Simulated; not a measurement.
**Al2O3: generalised stacking fault**

The calculation used DFT LDA, scalar-relativistic, plane waves, PAW. Cutoff 420 eV, Γ-centred 6×6×3 k-points, Gaussian smearing of 0.05 eV. No spin polarisation. Energies are free energies at this smearing, counted from the undisturbed cell; pressure is positive in compression.

The starting cell (relaxed at this level; this form isn't the usual structure):

```
Al O
1.0
    -4.77133    0.00000    0.00000
    -2.38566   -4.13209    0.00000
    -2.38566   -1.37736    8.86180
Al O
8 12
Direct
  0.00000 0.00000 0.68125
  0.50000 0.50000 0.18125
  0.25000 0.25000 0.93125
  0.75000 0.75000 0.43125
  0.15317 0.15317 0.22175
  0.65317 0.65317 0.72175
  0.34683 0.34683 0.64075
  0.84683 0.84683 0.14075
  0.99616 0.60833 0.79378
  0.49616 0.10833 0.29378
  0.89167 0.21701 0.06872
  0.39167 0.71701 0.56872
  0.21701 0.50384 0.06872
  0.71701 0.00384 0.56872
  0.28299 0.99616 0.79378
  0.78299 0.49616 0.29378
  0.60833 0.28299 0.79378
  0.10833 0.78299 0.29378
  0.50384 0.89167 0.06872
  0.00384 0.39167 0.56872
```

The cut lies on the cell's a–b face, a (0 0 -1) plane (indices in the standard cell, whose axes needn't be the Cartesian ones shown) of area 19.72 Å², between layers 1.22 Å apart. Vector c is tilted by f times 1·a + 0·b (length 4.771 Å) with the atoms' Cartesian places fixed: one unrelaxed fault a cell.

| f | γ (mJ/m²) | shear traction, the slope of γ along the slip (GPa) | gap on the mesh (eV) |
| --- | --- | --- | --- |
| 0.0000 | 0 | 0.0 | 6.17 |
| 0.1000 | 978 | 47.4 | 5.87 |
| 0.2000 | ? | 109.2 | ? |
| 0.3000 | ? | ? | 4.85 |
| 0.4000 | ? | -85.2 | ? |
| 0.5000 | 3465 | -38.7 | 4.67 |
| 0.6000 | 2472 | -11.1 | 4.95 |
| 0.7000 | 1946 | -12.2 | 5.12 |
| 0.8000 | 1290 | -15.4 | 5.40 |
| 0.9000 | 492 | -16.6 | 5.87 |

(1) Give the withheld values.

## Answers

(1) γ (mJ/m²) at f = 0.2000: 4869; gap on the mesh (eV) at f = 0.2000: 5.36; γ (mJ/m²) at f = 0.3000: 8856; shear traction, the slope of γ along the slip (GPa) at f = 0.3000: 22.7; γ (mJ/m²) at f = 0.4000: 6625; gap on the mesh (eV) at f = 0.4000: 4.57.

Cost: 10 runs of about 13 core-minutes in all, on Intel Xeon Platinum 8259CL (Skylake/Cascade Lake) (shared hosts).